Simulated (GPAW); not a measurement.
# KI (Fm-3m) in GPAW: notebook

One crystal, KI, is run at these levels: optPBE-vdW, MS2, BLYP+D3; tasks: band structure, equation of state.

All numbers are computed with GPAW 26.7.0; they aren't measurements. Logs are shortened: lines on timing, memory, paths and dates and some standing lists are left out, and cuts for length are marked. The log counts tension as positive stress, the text compression.

**Measured values to compare with.**

From a printed reference work, monograph, for a bulk crystal of KI: band gap 6.32 eV.

The results are compared with them further down.

### Step 1. Starting point

Symmetry: Fm-3m, No. 225, cubic system. Conventional cell: a = 7.066 Å, b = 7.066 Å, c = 7.066 Å, α = 90.00°, β = 90.00°, γ = 90.00°. I (site symmetry m-3m) has 6 K at 3.53 Å as nearest neighbours. Around K (site symmetry m-3m) lie 6 I at 3.53 Å.

### Step 2. Band structure, optPBE-vdW, spin-orbit coupling, no magnetisation

Contents of run.py:

```python
import numpy as np
from ase import Atoms
from ase.dft.bandgap import bandgap
from ase.io import write
from gpaw import GPAW, PW
from gpaw.spinorbit import soc_eigenstates

atoms = Atoms(['I', 'K'],
              cell=[[0.0, 3.532775, 3.532775],
                    [3.532775, 0.0, 3.532775],
                    [3.532775, 3.532775, 0.0]],
              scaled_positions=[[0.5, 0.5, 0.5],
                                [0.0, 0.0, 0.0]],
              pbc=True)

calc = GPAW(mode=PW(600),
            xc={'name': 'optPBE-vdW', 'backend': 'libvdwxc'},
            kpts={'size': (5, 5, 5), 'gamma': True},
            occupations={'name': 'fermi-dirac', 'width': 0.05},
            nbands=16,
            convergence={'density': 1e-05, 'energy': 1e-05},
            maxiter=150,
            txt='gpaw.txt')
atoms.calc = calc
energy = atoms.get_potential_energy()
forces = atoms.get_forces()
calc.write('gs.gpw')
write('result.traj', atoms)
print(f'Energy: {energy:.6f} eV')
print('Forces (eV/A):')
print(forces.round(4))
print('Fermi level:', round(calc.get_fermi_level(), 4), 'eV')
print(f'Gap: {bandgap(calc)[0]:.4f} eV, direct: {bandgap(calc, direct=True)[0]:.4f} eV')

path = atoms.cell.bandpath('GXWKGLUWLK,UX', npoints=100, eps=1e-4)
bs_calc = calc.fixed_density(kpts=path, symmetry='off', nbands=31,
                             convergence={'bands': 'CBM+6.0', 'eigenstates': 1e-6}, txt='bands.txt')
bs = bs_calc.band_structure()
bs.write('bs.json')
print(f'Gap on the path: {bandgap(bs_calc)[0]:.4f} eV')

soc = soc_eigenstates(bs_calc, theta=90, phi=0)
np.savetxt('soc_bands.dat', soc.eigenvalues(), fmt='%.4f')
mesh = soc_eigenstates('gs.gpw', theta=90, phi=0)
np.savetxt('soc_mesh.dat', mesh.eigenvalues(), fmt='%.4f')
print('Fermi level with spin-orbit coupling:', round(mesh.fermi_level, 4), 'eV')
```

Potentials or basis: GPAW PAW data sets (gpaw-data 1.2.1), pw.

Run with:

```bash
> OMP_NUM_THREADS=1 python run.py
```

gpaw.txt:

```text
__  _  _
 | _ |_)|_||  |
 |__||  | ||/\| - 26.7.0

Input parameters:
  mode=PW(ecut=600.0),
  convergence={'density': 1e-05, 'energy': 1e-05},
  kpts=MonkhorstPack(size=(5, 5, 5), gamma=True),
  maxiter=150,
  nbands=16,
  occupations=Occupations(name='fermi-dirac', width=0.05),
  xc=XC(name='optPBE-vdW', backend='libvdwxc')

Diagonalizing LCAO Hamiltonian
Converting LCAO to pw mode

                   I

       K

Atoms  # Å, Bohr magnetons
|   | symbol |        x |        y |        z |    initial magnetic moments |
|---|--------|----------|----------|----------|-----------------------------|
| 0 |      I | 3.532775 | 3.532775 | 3.532775 | ( 0.0000,  0.0000,  0.0000) |
| 1 |      K | 0.000000 | 0.000000 | 0.000000 | ( 0.0000,  0.0000,  0.0000) |

Unit cell  # Å
| periodic |        x |        y |        z |  lengths |    angles |
|----------|----------|----------|----------|----------|-----------|
|      yes | 0.000000 | 3.532775 | 3.532775 | 4.996098 | 60.000000 |
|      yes | 3.532775 | 0.000000 | 3.532775 | 4.996098 | 60.000000 |
|      yes | 3.532775 | 3.532775 | 0.000000 | 4.996098 | 60.000000 |

Number of symmetries: 48
Symmetry operations  # r_c * U_cc + t_c -> r_c
|    | kind |            matrix            |
|----|------|------------------------------|
|  0 |  σ   |  1, 0, 0,  1, 0,-1,  1,-1, 0 |
|  1 |  C2  |  1, 0, 0,  1,-1, 0,  1, 0,-1 |
|  2 |  E   |  1, 0, 0,  0, 1, 0,  0, 0, 1 |
|  3 |  σ   |  1, 0, 0,  0, 0, 1,  0, 1, 0 |
|  4 |  C4  |  1, 0,-1,  1, 0, 0,  1,-1, 0 |
|  5 |  S6  |  1, 0,-1,  1,-1, 0,  1, 0, 0 |
|  6 |  σ   |  1, 0,-1,  0, 1,-1,  0, 0,-1 |
|  7 |  C3  |  1, 0,-1,  0, 0,-1,  0, 1,-1 |
|  8 |  S6  |  1,-1, 0,  1, 0, 0,  1, 0,-1 |
|  9 |  C4  |  1,-1, 0,  1, 0,-1,  1, 0, 0 |
| 10 |  C3  |  1,-1, 0,  0,-1, 1,  0,-1, 0 |
| 11 |  σ   |  1,-1, 0,  0,-1, 0,  0,-1, 1 |
| 12 |  σ   |  0, 1, 0,  1, 0, 0,  0, 0, 1 |
| 13 |  C4  |  0, 1, 0,  0, 1,-1, -1, 1, 0 |
| 14 |  C3  |  0, 1, 0,  0, 0, 1,  1, 0, 0 |
| 15 |  S6  |  0, 1, 0, -1, 1, 0,  0, 1,-1 |
| 16 |  C2  |  0, 1,-1,  1, 0,-1,  0, 0,-1 |
| 17 |  σ   |  0, 1,-1,  0, 1, 0, -1, 1, 0 |
| 18 |  S4  |  0, 1,-1,  0, 0,-1,  1, 0,-1 |
| 19 |  C4  |  0, 1,-1, -1, 1, 0,  0, 1, 0 |
| 20 |  C3  |  0, 0, 1,  1, 0, 0,  0, 1, 0 |
| 21 |  σ   |  0, 0, 1,  0, 1, 0,  1, 0, 0 |
| 22 |  S6  |  0, 0, 1,  0,-1, 1, -1, 0, 1 |
| 23 |  C4  |  0, 0, 1, -1, 0, 1,  0,-1, 1 |
| 24 |  S4  |  0, 0,-1,  1, 0,-1,  0, 1,-1 |
| 25 |  C3  |  0, 0,-1,  0, 1,-1,  1, 0,-1 |
| 26 |  C2  |  0, 0,-1,  0,-1, 0, -1, 0, 0 |
| 27 |  S6  |  0, 0,-1, -1, 0, 0,  0,-1, 0 |
| 28 |  S4  |  0,-1, 1,  1,-1, 0,  0,-1, 0 |
| 29 |  C4  |  0,-1, 1,  0, 0, 1, -1, 0, 1 |
| 30 |  C2  |  0,-1, 1,  0,-1, 0,  1,-1, 0 |
| 31 |  σ   |  0,-1, 1, -1, 0, 1,  0, 0, 1 |
| 32 |  C3  |  0,-1, 0,  1,-1, 0,  0,-1, 1 |
| 33 |  S6  |  0,-1, 0,  0, 0,-1, -1, 0, 0 |
| 34 |  S4  |  0,-1, 0,  0,-1, 1,  1,-1, 0 |
| 35 |  C2  |  0,-1, 0, -1, 0, 0,  0, 0,-1 |
| 36 |  C2  | -1, 1, 0,  0, 1, 0,  0, 1,-1 |
| 37 |  S6  | -1, 1, 0,  0, 1,-1,  0, 1, 0 |
| 38 |  S4  | -1, 1, 0, -1, 0, 1, -1, 0, 0 |
| 39 |  C3  | -1, 1, 0, -1, 0, 0, -1, 0, 1 |
| 40 |  S6  | -1, 0, 1,  0, 0, 1,  0,-1, 1 |
| 41 |  C2  | -1, 0, 1,  0,-1, 1,  0, 0, 1 |
| 42 |  C3  | -1, 0, 1, -1, 1, 0, -1, 0, 0 |
| 43 |  S4  | -1, 0, 1, -1, 0, 0, -1, 1, 0 |
| 44 |  C2  | -1, 0, 0,  0, 0,-1,  0,-1, 0 |
| 45 |  i   | -1, 0, 0,  0,-1, 0,  0, 0,-1 |
| 46 |  σ   | -1, 0, 0, -1, 1, 0, -1, 0, 1 |
| 47 |  C2  | -1, 0, 0, -1, 0, 1, -1, 1, 0 |

BZ-sampling:
  Number of BZ points: 125
  Number of IBZ points: 10

  Monkhorst-Pack size: [5, 5, 5]
  Monkhorst-Pack shift: [0, 0, 0]

K-points  # in reciprocal-cell coordinates
|   |                                coordinates |     weight |
|---|--------------------------------------------|------------|
| 0 | (  0.00000000,   0.00000000,   0.00000000) | 0.00800000 |
| 1 | (  0.20000000,   0.20000000,   0.00000000) | 0.04800000 |
| 2 | (  0.20000000,   0.20000000,   0.20000000) | 0.06400000 |
| 3 | (  0.40000000,   0.20000000,  -0.20000000) | 0.19200000 |
| 4 | (  0.40000000,   0.20000000,   0.20000000) | 0.09600000 |
| 5 | (  0.40000000,   0.40000000,  -0.40000000) | 0.19200000 |
| 6 | (  0.40000000,   0.40000000,  -0.20000000) | 0.09600000 |
| 7 | (  0.40000000,   0.40000000,   0.00000000) | 0.04800000 |
| 8 | (  0.40000000,   0.40000000,   0.20000000) | 0.19200000 |
| 9 | (  0.40000000,   0.40000000,   0.40000000) | 0.06400000 |

Plane wave coefficients: 2947
Cutoff: 600.0 eV

Spin-components: 1 (collinear spins)
Bands:           16
Projectors:      10
Spin-degeneracy: 2
Datatype:        complex128

Parallelization:
  kpt:    1
  domain: 1
  band:   1

Density:
  Valence electrons: 16.0
  Components: 1
  Grid points: [30 30 30]
  Charge: 0.0  # |e|

Potential:
  Grid points: [30 30 30]

species:
  I:
    name:    Iodine
    Z:       53.0
    valence: 7
    core:    46
    charge:  0.0  # [|e|]
    compensation charges:
      type: gauss
      rc: 0.37  # [Å]
      lmax: 2
    cutoffs:
      filter: 2.06  # [Å]
      core: 2.90  # [Å]
    projectors
    | kind |    occ | energy [eV] | rcut [Å] |
    |------|--------|-------------|----------|
    |   5s |  2.000 |     -17.382 |    1.164 |
    |   5p |  5.000 |      -7.088 |    1.164 |
    |    s |        |       9.829 |    1.164 |
    |    p |        |      20.123 |    1.164 |
    |    d |        |       0.000 |    1.164 |

    Using partial waves for I as LCAO basis

  K:
    name:    Potassium
    Z:       19.0
    valence: 9
    core:    10
    charge:  0.0  # [|e|]
    compensation charges:
      type: gauss
      rc: 0.35  # [Å]
      lmax: 2
    cutoffs:
      filter: 1.91  # [Å]
      core: 1.27  # [Å]
    projectors
    | kind |    occ | energy [eV] | rcut [Å] |
    |------|--------|-------------|----------|
    |   3s |  2.000 |     -35.338 |    1.122 |
    |   4s |  1.000 |      -2.319 |    1.122 |
    |   3p |  6.000 |     -18.813 |    1.106 |
    |    p |        |       8.398 |    1.106 |
    |    d |        |       0.000 |    0.937 |

    Using partial waves for K as LCAO basis

Reference energy: -209923.048885  # eV

eigensolver:
  PPCG
  Converge bands: occupied
  niter=2

density mixing:
  MSR1-Mixer
  Pratt-step length: 0.05
  Maximum mixing coefficient: 0.75
  Old densities: 10
  SVD Regularization: 0.005
  Good broyden scale: 1.0
  Trust region scale: 1.0
  Backstep threshold: 4.0
  History deletion threshold: 6.0
  Fourier metric: weight=20.0, sigma=0.015

occupation numbers:
  Fermi-Dirac:
    width: 0.0500  # eV

poisson solver:
  ecut: 4800.0  # eV

xc functional:
  name: vdW-optPBE with libvdwxc
  Mode: serial
  Semilocal: GGA_X_OPTPBE_VDW+LDA_C_PW with 2 nearest neighbor stencil
  Corresponding non-local functional: vdW-DF
  Local blocksize: 60 x 60 x 60
  PAW datasets: PBE

convergence criteria:
- Maximum integral of absolute [dens]ity change: 1e-05 electrons / valence electron
- Maximum [total energy] change in last 3 cyles: 1e-05 eV / valence electron
- Maximum integral of absolute [eigenst]ate change: 4e-08 eV^2 / valence electron
maximum number of iterations: 150

SCF iterations
|iter     | |      energy | eigst |  dens |
|---------|-|-------------|-------|-------|
|iter:   1| |  -37.061940 | -0.35 |       |
|iter:   2| |  -37.054988 | -2.23 | -1.35 |
|iter:   3| |  -36.997353 | -2.19 | -1.38 |
|iter:   4| |  -36.998832 | -3.19 | -1.78 |
|iter:   5| |  -36.999509 | -4.31 | -2.21 |
|iter:   6| |  -36.999551 | -5.64 | -2.95 |
|iter:   7| |  -36.999554c| -6.88 | -3.62 |
|iter:   8| |  -36.999554c| -8.14c| -4.43 |
|iter:   9| |  -36.999554c| -8.50c| -5.41c|

Converged in 9 steps
Energy contributions relative to reference atoms: (reference = -209923.048885)

Energy contributions:
  Kinetic:           6.555394
  Coulomb:          -5.583381
  Zero:             -0.805858
  External:          0.000000
  Xc:              -37.165708
  Entropy:          -0.000000
  Spinorbit:         0.000000
  ----------------------------
  Free energy:     -36.999554
  Extrapolated:    -36.999554

dipole moment: (-25.722052, -25.722052, -25.722052)  # |e|*Ang

Fermi level: 2.216
Eigenvalues  # (at kpt = [0.000, 0.000, 0.000])
| band index |      eig [eV] | occ [0-2] |
|------------|---------------|-----------|
|          0 |       -28.022 |     2.000 |
|          1 |       -11.650 |     2.000 |
|          2 |       -11.650 |     2.000 |
|          3 |       -11.650 |     2.000 |
|          4 |       -10.048 |     2.000 |
|          5 |         0.402 |     2.000 |
[... 8 lines left out ...]
|         14 |        10.301 |     0.000 |
|         15 |        13.244 |     0.000 |

Gap: 4.004 eV
Transition (v -> c):
  (s=0, k=0, n=7, [0.00, 0.00, 0.00]) -> (s=0, k=0, n=8, [0.00, 0.00, 0.00])
No difference between direct/indirect transitions

Forces  # eV/Ang
|       x |        y |       z |
|---------|----------|---------|
| 0.00000 |  0.00000 | 0.00000 |  # I    0
| 0.00000 | -0.00000 | 0.00000 |  # K    1

# Writing to gs.gpw (mode='')
```

Run time: 2 min. Hardware: 1 thread of Arm Neoverse V1, shared host; peak memory 0.46 GiB.

What came out:

| Quantity | Value |
| --- | --- |
| Free energy | -36.9996 eV |
| Band gap on the k mesh | 3.63 eV, direct |
| Band gap along the path | 3.64 eV, direct |

Levels at the corners of the path, in eV from the valence-band top:
| point | band 12 | band 13 | band 14 | band 15 | band 16 | band 17 | band 18 | band 19 | band 20 | band 21 |
| --- | --- | --- | --- | --- | --- | --- | --- | --- | --- | --- |
| Γ | -1.13 | 0.00 | 0.00 | 0.00 | 0.00 | 3.64 | 3.64 | 6.11 | 6.11 | 6.11 |
| X | -1.69 | -0.78 | -0.78 | -0.40 | -0.40 | 4.58 | 4.58 | 5.43 | 5.43 | 7.73 |
| W | -1.68 | -0.80 | -0.80 | -0.70 | -0.70 | 6.05 | 6.05 | 6.17 | 6.17 | 6.32 |
| K | -1.70 | -0.89 | -0.89 | -0.54 | -0.54 | 5.26 | 5.26 | 6.30 | 6.30 | 7.28 |
| Γ | -1.13 | 0.00 | 0.00 | 0.00 | 0.00 | 3.64 | 3.64 | 6.11 | 6.11 | 6.11 |
| L | -1.90 | -0.85 | -0.85 | -0.36 | -0.36 | 5.17 | 5.17 | 7.36 | 7.36 | 7.79 |
| U | -1.70 | -0.89 | -0.89 | -0.54 | -0.54 | 5.26 | 5.26 | 6.30 | 6.30 | 7.28 |
| W | -1.68 | -0.80 | -0.80 | -0.70 | -0.70 | 6.05 | 6.05 | 6.17 | 6.17 | 6.32 |
| L | -1.90 | -0.85 | -0.85 | -0.36 | -0.36 | 5.17 | 5.17 | 7.36 | 7.36 | 7.79 |
| K | -1.70 | -0.89 | -0.89 | -0.54 | -0.54 | 5.26 | 5.26 | 6.30 | 6.30 | 7.28 |
| U | -1.70 | -0.89 | -0.89 | -0.54 | -0.54 | 5.26 | 5.26 | 6.30 | 6.30 | 7.28 |
| X | -1.69 | -0.78 | -0.78 | -0.40 | -0.40 | 4.58 | 4.58 | 5.43 | 5.43 | 7.73 |

Caveat: spin-orbit coupling was added after a scalar SCF, so levels and gaps hold it while energy, forces, pressure and moments don't; this program's spin-orbit splittings come out too wide for heavy elements; the PAW data sets were made with another functional, which shifts forces and pressure a little.

### Step 3. Equation of state, MS2

Contents of run.py:

```python
from ase.eos import EquationOfState
from ase.io import Trajectory
from ase.spacegroup import crystal
from ase.units import GPa
from gpaw import GPAW, PW

# I 4b
# K 4a
atoms = crystal(['I', 'K'],
                basis=[[0.5, 0.0, 0.0],
                       [0.0, 0.0, 0.0]],
                spacegroup=225, setting=1,  # Fm-3m
                cellpar=[7.06555, 7.06555, 7.06555, 90.0, 90.0, 90.0],
                primitive_cell=True)

traj = Trajectory('eos.traj', 'w')
volumes, energies = [], []
for x in [0.94, 0.96, 0.98, 1.0, 1.02, 1.04, 1.06]:
    a = atoms.copy()
    a.set_cell(atoms.cell * x**(1 / 3), scale_atoms=True)
    calc = GPAW(mode=PW(600),
                xc='MGGA_X_MS2+GGA_C_REGTPSS',
                kpts={'size': (5, 5, 5), 'gamma': True},
                occupations={'name': 'fermi-dirac', 'width': 0.05},
                nbands=16,
                convergence={'density': 1e-05, 'energy': 1e-05},
                maxiter=150,
                txt=f'eos-{x:.2f}.txt')
    a.calc = calc
    energies.append(a.get_potential_energy(force_consistent=True))
    volumes.append(a.get_volume())
    p = -a.get_stress()[:3].mean() / GPa
    calc.write(f'eos-{x:.2f}.gpw')
    traj.write(a)
    print(f'{x:.2f} {volumes[-1]:10.4f} A^3 {energies[-1]:14.6f} eV {p:9.3f} GPa', flush=True)

v0, e0, B = EquationOfState(volumes, energies, eos='birchmurnaghan').fit()
print(f'V0 = {v0:.4f} A^3, E0 = {e0:.6f} eV, B0 = {B / GPa:.2f} GPa')
```

Potentials or basis: GPAW PAW data sets (gpaw-data 1.2.1), pw.

Run with:

```bash
> OMP_NUM_THREADS=1 python run.py
```

Wall time 6.5 min (1 thread of Arm Neoverse V1, shared host); peak memory 0.82 GiB.

It converged, with:

```yaml
Equilibrium_volume: "44.73 Å³/atom (rough: see the caveat)"
Bulk_modulus: 12.4 GPa (rough)
```

Energy against volume, from the lowest point:
```
volume (Å³/atom)  energy (meV/atom)
          41.445              10.71
          42.327               5.54
          43.209               2.02
          44.091               0.30
          44.973               0.00
          45.854               0.99
          46.736               3.11
```

Caveat: the PAW data sets were made with another functional, which shifts forces and pressure a little. Spin-orbit coupling is left out, which matters for the levels of I.

### Step 4. Equation of state, BLYP+D3

run.py, as its differences from that of step 3:

```diff
@@ -1 +1,2 @@
+from ase.calculators.mixing import SumCalculator
 from ase.eos import EquationOfState
@@ -4,3 +5,6 @@
 from ase.units import GPa
-from gpaw import GPAW, PW
+from dftd3.ase import DFTD3
+from gpaw import GPAW, PW, setup_paths
+
+setup_paths.insert(0, '.')
 
@@ -21,3 +25,3 @@
     calc = GPAW(mode=PW(600),
-                xc='MGGA_X_MS2+GGA_C_REGTPSS',
+                xc='BLYP',
                 kpts={'size': (5, 5, 5), 'gamma': True},
@@ -26,6 +30,7 @@
                 convergence={'density': 1e-05, 'energy': 1e-05},
+                eigensolver='davidson',
                 maxiter=150,
                 txt=f'eos-{x:.2f}.txt')
-    a.calc = calc
-    energies.append(a.get_potential_energy(force_consistent=True))
+    a.calc = SumCalculator([calc, DFTD3(method='blyp', damping='d3zero')])
+    energies.append(a.get_potential_energy())
     volumes.append(a.get_volume())
```

Potentials or basis: PAW data sets generated in the run's folder for this functional, pw.

Run with:

```bash
> gpaw-setup -f BLYP I K
> OMP_NUM_THREADS=1 python run.py
```

Wall time 66 s (1 thread of Arm Neoverse V1, shared host); peak memory 0.23 GiB.

The run converged. Its results:

- Equilibrium volume: 46.05 Å³/atom
- Bulk modulus: 9.8 GPa
- Pressure derivative of the bulk modulus: 5.6 (rough: it moves with the points fitted)

Energy against volume, from the lowest point:
| volume (Å³/atom) | energy (meV/atom) |
| --- | --- |
| 41.445 | 17.65 |
| 42.327 | 11.04 |
| 43.209 | 6.08 |
| 44.091 | 2.76 |
| 44.973 | 0.79 |
| 45.854 | 0.00 |
| 46.736 | 0.27 |

### Step 5. Comparison with measurements

Step 2. Measured gap of KI: 6.32 eV (a printed reference work, monograph). This calculation gives 3.64 eV (-2.68 eV). The value is that of optPBE-vdW, without temperature or zero-point motion.
